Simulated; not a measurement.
**CdNi$_{3}$N: computed DOS**

```cif
data_structure
_symmetry_space_group_name_H-M 'Pm-3m'
_symmetry_Int_Tables_number 221
_cell_length_a 3.8483
_cell_length_b 3.8483
_cell_length_c 3.8483
_cell_angle_alpha 90.000
_cell_angle_beta 90.000
_cell_angle_gamma 90.000
_cell_volume 56.99
loop_
_atom_site_label
_atom_site_type_symbol
_atom_site_symmetry_multiplicity
_atom_site_Wyckoff_symbol
_atom_site_fract_x
_atom_site_fract_y
_atom_site_fract_z
_atom_site_occupancy
Cd1 Cd 1 a 0.00000 0.00000 0.00000 1
Ni1 Ni 3 c 0.00000 0.50000 0.50000 1
N1 N 1 b 0.50000 0.50000 0.50000 1
```

The runs use the primitive cell with vectors (3.848, 0.000, 0.000), (0.000, 3.848, 0.000), (0.000, 0.000, 3.848) Å, to which the k mesh refers.

Symmetry: Pm-3m, No. 221, cubic system. The conventional cell has a = 3.848 Å, b = 3.848 Å, c = 3.848 Å, α = 90.00°, β = 90.00°, γ = 90.00°. Cd (site symmetry m-3m) has 12 Ni at 2.72 Å as nearest neighbours. Ni (site symmetry 4/mmm) has 2 N at 1.92 Å as nearest neighbours. N (site symmetry m-3m) has 6 Ni at 1.92 Å as nearest neighbours.

The cell is COD entry 1563188, as deposited and not checked against the literature; nothing was relaxed.

Theory: DFT, PBE, all-electron LAPW, scalar-relativistic.

Sampling and basis: a Γ-centred 7×7×7 k mesh, Fermi–Dirac smearing of 0.05 eV, basis error target 1 meV/atom, spin-polarised from start moments Ni2 1.5, Ni3 1.5, Ni4 1.5 μB (the moments died away, and the run ended non-magnetic).

States per eV and cell, averaged over 0.4 eV, from -9.4 to 6.8 eV, with energies (bin centres) from the Fermi level; empty bins are left out. The partial columns, the largest 5 alone, are projections on Löwdin-orthogonalised atomic shells (those that the program's projection atoms carry: the occupied ones and, for some elements, an empty d or f shell; other empty shells have no column), summed over atoms of an element. Weights on diffuse s and p shells depend on that basis and aren't pure angular character.

```
E (eV)  total  Ni 3d  Cd 4d  N 2p  Ni 4s  Cd 5s
  -9.3   0.44   0.02   0.35  0.04   0.03   0.00
  -8.9  19.59   0.37  18.27  0.40   0.39   0.09
  -8.5   4.97   0.04   4.84  0.02   0.04   0.02
  -7.7   1.56   0.16   0.21  0.63   0.31   0.20
  -7.3   4.17   0.64   0.32  1.69   0.79   0.55
  -6.9   1.75   0.40   0.12  0.96   0.22   0.01
  -6.5   1.63   0.38   0.08  0.93   0.17   0.01
  -6.1   1.94   0.46   0.06  1.16   0.16   0.03
  -5.7   2.52   0.61   0.06  1.64   0.12   0.02
  -5.3   1.90   0.44   0.04  1.24   0.07   0.04
  -4.9   4.06   1.50   0.05  0.92   0.27   1.24
  -4.5   0.49   0.22   0.00  0.01   0.01   0.24
  -4.1   0.07   0.04   0.00  0.00   0.02   0.01
  -3.7   0.88   0.51   0.01  0.02   0.24   0.05
  -3.3   2.42   1.57   0.02  0.04   0.55   0.08
  -2.9   6.78   5.47   0.07  0.08   0.67   0.08
  -2.5   7.38   6.55   0.06  0.04   0.18   0.02
  -2.1   7.34   6.81   0.08  0.02   0.12   0.02
  -1.7  12.14  11.46   0.08  0.09   0.11   0.03
  -1.3   8.17   7.87   0.06  0.06   0.06   0.01
  -0.9  12.18  11.89   0.07  0.06   0.05   0.03
  -0.5   5.92   5.38   0.01  0.34   0.10   0.03
  -0.1   5.02   4.01   0.01  0.56   0.26   0.02
   0.3   1.87   1.28   0.01  0.28   0.11   0.07
   0.7   0.57   0.34   0.00  0.08   0.04   0.06
   1.1   1.14   0.57   0.00  0.14   0.07   0.15
   1.5   2.06   0.99   0.00  0.26   0.10   0.37
   1.9   2.01   0.94   0.00  0.32   0.12   0.32
   2.3   2.15   0.76   0.00  0.34   0.33   0.17
   2.7   2.27   0.70   0.00  0.36   0.39   0.06
   3.1   1.71   0.41   0.00  0.29   0.27   0.03
   3.5   1.93   0.36   0.00  0.29   0.36   0.03
   3.9   0.97   0.14   0.00  0.10   0.14   0.04
   4.3   0.83   0.09   0.00  0.04   0.09   0.05
   4.7   1.66   0.17   0.01  0.09   0.41   0.11
   5.1   1.62   0.13   0.01  0.09   0.42   0.06
   5.5   0.90   0.06   0.00  0.05   0.22   0.01
   5.9   0.15   0.01   0.00  0.01   0.08   0.00
   6.3   2.67   0.15   0.01  0.17   1.23   0.05
   6.7   1.70   0.07   0.01  0.08   0.96   0.02
```

(1) Which of the resolved shells contributes most within 0.3 eV of the Fermi level?

(2) Where is the centre of the filled Ni 3d states between -14 eV and the top of the filled states?

## Answers

(1) Ni 3d, with 78 % of all states there; N 2p follows with 12 %.

(2) -1.97 eV from the Fermi level.

Run time: the run behind this (5 atoms in its input) took 69 s on 2 threads (processor not recorded). The program was a development build.
